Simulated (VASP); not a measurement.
Runs of VASP 6.6.1 on ScF3. It takes space group Pm-3m (No. 221, cubic). Conventional cell: a = 4.012 Å, b = 4.012 Å, c = 4.012 Å, α = 90.00°, β = 90.00°, γ = 90.00°. Around Sc (site symmetry m-3m) lie 6 F at 2.01 Å. F (site symmetry 4/mmm) has 2 Sc at 2.01 Å as nearest neighbours. 

```csv
task,level,smearing,gap on the mesh (eV),pressure (GPa)
single point,PBE,gaussian 0.012 eV,6.35,4.2
band structure,revTPSS,fermi-dirac 0.05 eV,6.66,(a)
band structure,TB-mBJ,fermi-dirac 0.05 eV,7.96,-
band structure,MS2,fermi-dirac 0.05 eV,(b),3.1
```

Alike in all rows: potentials or basis VASP PAW PBE potentials, release 64 (Sc_sv, F); no spin polarisation; cell as given; k mesh 7 × 7 × 7; cutoff (eV) 520.

Task: Fill in the values left out.

Result: (a) 3.9; (b) 7.04.

Caveats: the PAW data sets were made with another functional, which shifts forces and pressure a little (some runs); an odd mesh through Γ misses points on the zone boundary, where band edges often lie (some runs).

Wall-clock times with 4 atoms in the input: PBE single point, 27 s; MS2 band structure, 3.2 min; TB-mBJ band structure, 4.2 min; revTPSS band structure, 6 min. They ran on one MPI rank of Intel Xeon Platinum 8488C (Sapphire Rapids). Each time covers all that its run computed. The hosts were shared with other jobs.
